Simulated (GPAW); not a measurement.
## WC: relaxation of cell and atoms with PBEsol

The system is WC.

```
W C
1.0
     0.00000    2.19268    2.19268
     2.19268    0.00000    2.19268
     2.19268    2.19268    0.00000
W C
1 1
Direct
  0.00000 0.00000 0.00000
  0.50000 0.50000 0.50000
```

Measurements of this composition are mostly on another form, of space group No. 187.

```json
{
  "Program": "GPAW 26.7.0",
  "Task": "relaxation of cell and atoms",
  "Functional": "PBEsol",
  "Potentials or basis": "PAW data sets generated in the run's folder for this functional",
  "Cutoff": "800 eV",
  "Basis": "pw",
  "k mesh": "10 × 10 × 10",
  "Occupations": "fermi-dirac, width 0.05 eV",
  "Spin": "no spin polarisation",
  "Target pressure": "30 GPa",
  "Maxiter": "150",
  "Optimizer": "BFGS",
  "Fmax": "0.02 eV/Å",
  "Max steps": "60",
  "Convergence": "density=1e-05 forces=0.0001"
}
```

```
Relaxed volume                                         : 9.58 Å³/atom
Relaxed cell                                           : a = 3.004 Å, b = 3.004 Å, c = 3.004 Å, α = 60.00°, β = 60.00°, γ = 60.00°
Space group after relaxing (to 0.05 Å)                 : Fm-3m (No. 225)
Energy change on relaxing (the enthalpy is what falls) : +48.7 meV/atom
Ionic steps                                            : 4
Pressure after relaxing                                : 29.9 GPa
Band gap on the k mesh                                 : none (metal or under the smearing width)
```

Step by step:
```
step  energy change (eV)  largest force (eV/Å)  pressure (GPa)  volume (Å³)
   1              0.0000                0.0000          -10.76        21.08
   2              0.0010                0.0000           11.74        19.91
   3              0.1125                0.0000           32.02        19.09
   4              0.0974                0.0000           29.92        19.16
```

Final structure:
```
CELL_PARAMETERS angstrom
0.00000 2.12395 2.12395
2.12395 0.00000 2.12395
2.12395 2.12395 0.00000
ATOMIC_POSITIONS crystal
W 0.00000 0.00000 0.00000
C 0.50000 0.50000 0.50000
```

Levels at points of the mesh, in eV from the Fermi level:
```csv
k point,band 5,band 6,band 7,band 8,band 9,band 10,band 11,band 12,band 13,band 14
"(0.00, 0.00, 0.00)",-16.64,-3.20,-3.20,-3.20,-1.26,-1.26,-1.26,-1.11,-1.11,7.54
"(0.50, 0.50, 0.00)",-14.38,-6.61,-5.85,-2.68,-2.68,0.99,2.63,2.63,6.39,8.55
"(0.50, 0.50, 0.50)",-11.36,-10.68,-7.32,-7.32,1.20,1.20,2.69,5.01,9.84,9.84
```

Run time: 57 s on 1 thread of Arm Neoverse V2, on a shared host, peak memory 0.22 GiB.

Caveat: the real-space grid changes only in steps as the cell moves. The run has no spin-orbit coupling, so splittings on W are missing.
